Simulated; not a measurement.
GaAs under changes of volume

One of the cells (22.742 Å³/atom); the others are scaled copies at fixed shape and fractional positions:

```
As Ga
1.0
     3.99359    0.00000    0.00000
    -1.99680    3.45855    0.00000
     0.00000    0.00000    6.58611
As Ga
2 2
Direct
  0.66667 0.33333 0.87402
  0.33333 0.66667 0.37402
  0.66667 0.33333 0.49998
  0.33333 0.66667 0.99998
```

Measurements of this composition are mostly on another form, of space group No. 216.

| Quantity | Value |
| --- | --- |
| Program | unnamed code |
| Functional | LDA |
| Potentials or basis | all-electron LAPW, scalar-relativistic |
| Cutoff | 291 eV (chosen from the basis error) |
| Basis error allowed | 0.002 eV/atom |
| k mesh | 8 × 8 × 4 |
| Occupations | fermi-dirac, width 0.05 eV |
| Spin | no spin polarisation |

| volume (Å³/atom) | energy over the lowest point (meV/atom) | pressure (GPa) | gap on the mesh (eV) | largest force (eV/Å) |
| --- | --- | --- | --- | --- |
| 21.377 | 3.76 | 2.2 | 0.70 | 0.022 |
| 21.832 | 0.00 | 0.5 | 0.54 | 0.014 |
| 22.287 | 0.77 | -1.0 | 0.39 | 0.007 |
| 22.742 | 5.59 | -2.3 | 0.24 | 0.000 |
| 23.197 | ? | ? | ? | ? |
| 23.652 | 25.39 | -4.5 | none | 0.007 |
| 24.106 | 39.52 | -5.4 | none | 0.011 |

Task: What does the run at 23.197 Å³/atom give?

Result: Energy over the lowest point 13.96 meV/atom; pressure -3.5 GPa; gap on the mesh 0.10 eV; largest force 0.004 eV/Å.

Worked out: A Birch-Murnaghan fit of order 3 (a polynomial in V^(-2/3)) to the other rows has its minimum at 21.97 Å³/atom with B0 = V·E''(V) = 75 GPa and B' = 5.2 at fixed shape and positions, which overstates the stiffness. It gives 13.94 meV/atom at 23.197 Å³/atom, against the run's 13.96, and -dE/dV = -3.5 GPa, against -3.5.

Energies are extrapolated to zero smearing.

Spin-orbit coupling on As, Ga is left out.

A gap of «none» marks a metal or a gap under the smearing width.

Run times: 7 timed runs behind this (LDA single point; inputs of 4 atoms) took 40 to 43 s of wall time each (median 43 s), on 2 threads of Arm Neoverse V1. Launch command: `dft run input.yaml --threads 2 --pin off --max-ram 6144MiB --backend cpu --events-out ev --progress --plain --runs-dir out`. The hosts were shared, and the program was a development build.
